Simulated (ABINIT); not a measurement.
The system is TaRu.

```xyz
2
Lattice="3.0530 0.0000 0.0000 0.0000 3.0530 0.0000 0.0000 0.0000 3.3890" Properties=species:S:1:pos:R:3 pbc="T T T"
Ta    1.5265    1.5265    1.6945
Ru    0.0000    0.0000    0.0000
```

Base run:

* Program: ABINIT 10.8.3 (patched build)
* Functional: PBEsol
* Potentials or basis: PseudoDojo NC SR PBEsol v0.4.1 standard
* Cutoff: 1034 eV
* k mesh: 16 × 16 × 12, shifted
* Occupations: gaussian, width 0.136 eV
* Spin: no spin polarisation

Its results: pressure -5.4 GPa.

Task: The run is repeated on the same cell with these changes: k mesh from 16 × 16 × 12, shifted to 7 × 7 × 6; occupations from gaussian, width 0.136 eV to fermi-dirac, width 0.05 eV. What comes out?

Result: Pressure -6.0 GPa.

Run times: of two timed runs behind this (inputs of 2 atoms), the shorter took 12 s of wall time and the longer 2.7 min, on 4 MPI ranks of Intel Xeon 6975P-C (Granite Rapids). The hosts were shared with other jobs.
